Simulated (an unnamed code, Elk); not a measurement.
**Density of states of LuSb**

```cif
data_structure
_symmetry_space_group_name_H-M 'Fm-3m'
_symmetry_Int_Tables_number 225
_cell_length_a 6.0787
_cell_length_b 6.0787
_cell_length_c 6.0787
_cell_angle_alpha 90.000
_cell_angle_beta 90.000
_cell_angle_gamma 90.000
_cell_volume 224.61
loop_
_atom_site_label
_atom_site_type_symbol
_atom_site_symmetry_multiplicity
_atom_site_Wyckoff_symbol
_atom_site_fract_x
_atom_site_fract_y
_atom_site_fract_z
_atom_site_occupancy
Lu1 Lu 4 a 0.00000 0.00000 0.00000 1
Sb1 Sb 4 b 0.50000 0.00000 0.00000 1
```

The runs use the primitive cell with vectors (0.000, 3.039, 3.039), (3.039, 0.000, 3.039), (3.039, 3.039, 0.000) Å, to which the k mesh refers.

Structure from Materials Project entry mp-516 (possibly hypothetical), not relaxed further.

No spin–orbit coupling, which matters for the heavy atoms here.

Level of theory: DFT, PBE, all-electron APW+lo, Dirac cores, scalar-relativistic bands in Elk 11.2.3 with local patches.

Numerical set-up: a Γ-centred 9×9×9 k mesh, Fermi–Dirac smearing of 0.0816 eV, R·Kmax = 8 on the mean sphere radius, lmax = 10, no spin polarisation; the unnamed code's LAPW agrees with Elk's plain run of this crystal in finding no gap (where the two part, Elk's levels and gaps are left out).

States per eV and cell, averaged over 0.4 eV, from -10.5 to 6.6 eV, with energies (bin centres) from the Fermi level; empty bins are left out. The partial columns, the largest 3 alone, are parts inside the muffin-tin spheres by angular momentum, or the part between the spheres (interstitial), summed over atoms of an element.

```tsv
E (eV)	total	Lu f	interstitial	Lu d
-10.4	0.06	0.00	0.02	0.00
-10.1	0.26	0.00	0.10	0.00
-9.7	0.52	0.00	0.19	0.00
-9.3	1.07	0.00	0.36	0.02
-8.9	2.48	0.01	0.76	0.06
-8.5	0.80	0.00	0.24	0.02
-5.4	24.21	24.03	0.13	0.00
-5.0	12.12	12.02	0.08	0.00
-4.7	0.22	0.00	0.12	0.01
-4.3	0.68	0.01	0.37	0.03
-3.9	1.32	0.02	0.71	0.07
-3.5	1.60	0.02	0.87	0.08
-3.1	0.75	0.01	0.40	0.05
-2.7	0.96	0.01	0.51	0.08
-2.3	1.65	0.01	0.85	0.18
-2.0	2.76	0.02	1.28	0.44
-1.6	3.01	0.02	1.34	0.51
-1.2	1.51	0.02	0.67	0.23
-0.8	0.67	0.01	0.29	0.11
-0.4	0.29	0.00	0.13	0.05
0.0	0.22	0.00	0.10	0.05
0.4	0.31	0.00	0.16	0.10
0.7	0.52	0.00	0.26	0.18
1.1	0.87	0.01	0.41	0.34
1.5	1.27	0.01	0.57	0.52
1.9	1.69	0.01	0.72	0.71
2.3	2.05	0.01	0.80	0.88
2.7	3.22	0.01	1.15	1.52
3.1	3.69	0.01	1.16	2.06
3.4	2.60	0.01	0.74	1.56
3.8	2.04	0.01	0.57	1.17
4.2	3.01	0.02	0.92	1.61
4.6	2.10	0.02	0.73	0.91
5.0	1.93	0.02	0.78	0.67
5.4	1.36	0.01	0.52	0.47
5.8	1.74	0.02	0.77	0.42
6.1	1.83	0.02	0.90	0.31
6.5	0.70	0.01	0.34	0.11
```

(1) Which of the resolved shells contributes most within 0.3 eV of the Fermi level?

(2) Where is the centre of the filled Lu f states between -15 eV and the top of the filled states?

## Answers

(1) Lu d, with 27 % of all states there; Sb p follows with 18 %.

(2) -5.32 eV from the Fermi level.

Wall times with 2 atoms in the input: unnamed code, 32 s, on one thread (processor not recorded). The unnamed code was a development build.
